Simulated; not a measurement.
Input and command of a plane-wave DFT calculation:

```yaml
crystal:
  lattice:
    - [4.3139984447, 0.0, 0.0]
    - [-2.1569992223, 3.736032245, 0.0]
    - [0.0, 0.0, 5.512]
  atoms:
    - { symbol: Sn, position: [0.0, 2.4907, 1.378] }
    - { symbol: Sn, position: [2.157, 1.2453, 4.134] }
    - { symbol: Au, position: [0.0, 0.0, 0.0] }
    - { symbol: Au, position: [0.0, 0.0, 2.756] }
basis:
  ecutwfc: 420
kpoints:
  mp_grid: { grid: [6, 6, 4] }
hamiltonian:
  xc: pbe
scf:
  occupations: { method: gaussian, width: 0.1 }
  max_iter: 58
output:
  forces: true
  stress: true
  eigenvalues: true
```

```bash
dft run input.yaml --threads 1 --pin off --max-ram 2560MiB --backend cpu --events-out ev --progress --plain --runs-dir out
```

Processor: Arm Neoverse V2, 1 thread, on a host shared with other jobs.

**Question.** How long does it run, and how much memory does it take?

**Answer.** About 53 s on 1 thread of Arm Neoverse V2 (shared host), peak memory 0.45 GiB. It solves 40 bands at 76 k points (the mesh reduced by the symmetry that the task leaves, which can be less than the crystal's) with about 1753 plane waves, in 13 SCF iterations.
